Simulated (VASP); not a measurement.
Here is a VASP 6.6.1 calculation.

The input POSCAR:

```
GaAs
1.0
    4.0526386673      0.0000000000      0.0000000000
   -2.0263193336      3.5096880382     -0.0000000000
    0.0000000000      0.0000000000      6.6815569118
  Ga              As
     2     2
Direct
     0.3333333300000021    0.6666666699999979    0.9999778367274267
     0.6666666699999979    0.3333333300000021    0.4999778367274266
     0.3333333300000021    0.6666666699999979    0.3740221632725757
     0.6666666699999979    0.3333333300000021    0.8740221632725756
```

INCAR.step1

```
SYSTEM = GaAs
  PREC = Accurate
  ENCUT = 600
  EDIFF = 1E-8
  ISMEAR = 0
  SIGMA = 0.03
  LREAL = .False.
  LASPH = .True.
  NELM = 80
  ALGO = Normal
  ISIF = 3
  LWAVE = .False.
  LCHARG = .False.
  GGA = PE
  KPAR = 2
  IBRION = 2
  NSW = 40
  EDIFFG = -0.002
```

Contents of INCAR.step2:

```
SYSTEM = GaAs
  PREC = Accurate
  ENCUT = 600
  EDIFF = 1E-8
  ISMEAR = 0
  SIGMA = 0.03
  LREAL = .False.
  LASPH = .True.
  NELM = 80
  ALGO = Normal
  ISIF = 2
  LWAVE = .False.
  LCHARG = .False.
  GGA = PE
  KPAR = 2
  IBRION = 6
  NFREE = 2
  POTIM = 0.015
  NSW = 1
```

The input KPOINTS:

```
Automatic mesh
0
Gamma
  12 12 5
  0 0 0
```

Potentials or basis: VASP PAW PBE potentials, release 64 (Ga_d, As).

Launch:

```bash
$ cat potpaw_PBE.64/Ga_d/POTCAR potpaw_PBE.64/As/POTCAR > POTCAR
$ cp INCAR.step1 INCAR
$ mpirun -np 2 vasp_std > vasp.out
$ cp CONTCAR POSCAR
$ cp INCAR.step2 INCAR
$ mpirun -np 2 vasp_std > vasp.out
```

**Question.** Predict the highest phonon frequency at Γ, LO-TO splitting left out.

**Answer.** 253 cm⁻¹.

Phonon frequencies in cm⁻¹ (negative: imaginary):
| q point | frequencies |
| --- | --- |
| (0.000, 0.000, 0.000) | 0 0 0 56 56 198 220 240 240 250 253 253 |

Time and hardware: the PBE phonon run behind this took 17 min on 2 MPI ranks of Intel Xeon Platinum 8488C (Sapphire Rapids). The host was shared with other jobs, which can slow a run.
